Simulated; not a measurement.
Level of theory: DFT PBE, scalar-relativistic, plane waves, PAW. All cells share a 420 eV cutoff and Γ-centred k meshes spaced at most about 0.3 Å⁻¹ (about 0.25 or finer for metals, 2π included). No spin polarisation.

All energies are static (0 K, no zero-point motion).

Two relaxed structures of Cu₃SbSe₄:

A.

Space group P-3m1 (No. 164). a = 3.885 Å, b = 3.885 Å, c = 11.993 Å, α = 90.00°, β = 90.00°, γ = 120.00°
```json
{"atom": "Cu", "site": "1b", "symmetry": "-3m.", "x": "0.0000", "y": "0.0000", "z": "0.5000"}
{"atom": "Cu", "site": "2c", "symmetry": "3m.", "x": "0.0000", "y": "0.0000", "z": "0.2827"}
{"atom": "Sb", "site": "1a", "symmetry": "-3m.", "x": "0.0000", "y": "0.0000", "z": "0.0000"}
{"atom": "Se", "site": "2d", "symmetry": "3m.", "x": "0.3333", "y": "0.6667", "z": "0.8440"}
{"atom": "Se", "site": "2d", "symmetry": "3m.", "x": "0.3333", "y": "0.6667", "z": "0.3861"}
```

B.

Space group I4/mmm (No. 139). a = 5.450 Å, b = 5.450 Å, c = 10.543 Å, α = 90.00°, β = 90.00°, γ = 90.00°
| atom | site | symmetry | x | y | z |
| --- | --- | --- | --- | --- | --- |
| Cu | 4d | -4m2 | 0.5000 | 0.0000 | 0.2500 |
| Cu | 2a | 4/mmm | 0.0000 | 0.0000 | 0.0000 |
| Sb | 2b | 4/mmm | 0.5000 | 0.5000 | 0.0000 |
| Se | 4c | mmm. | 0.0000 | 0.5000 | 0.0000 |
| Se | 4e | 4mm | 0.5000 | 0.5000 | 0.2628 |

**Question.** Which would you expect to be lower, and how large is the difference?

**Answer.** A is lower, by 34 meV/atom. A has Cu and Sb ordered on nickel arsenide sites, space group P-3m1 (No. 164), 19.6 Å³/atom and no gap on its mesh; B has Cu and Sb ordered on rock salt sites, space group I4/mmm (No. 139), 19.6 Å³/atom and no gap. Counting Se atoms around Cu and Sb (those within 1.25 times the shortest such distance or 1.15 times the sum of covalent radii), A and B both have Cu 6, Sb 6. Both come from invented guesses. The lowest form computed isn't among them: it has Cu and Sb ordered on zinc blende sites, space group I-42m (No. 121), 23.4 Å³/atom, is reached from a cell as deposited in COD and lies 121 meV/atom below the best shown.

These runs have no spin–orbit coupling, which can matter for Sb. The zero gap of P-3m1, I4/mmm may come from the functional, which often closes small gaps. No Hubbard U is applied to the 3d shell of Cu. Cells relaxed within their symmetry can be saddle points. Some types were kept out of the candidates beforehand, so the set may lack a known form.
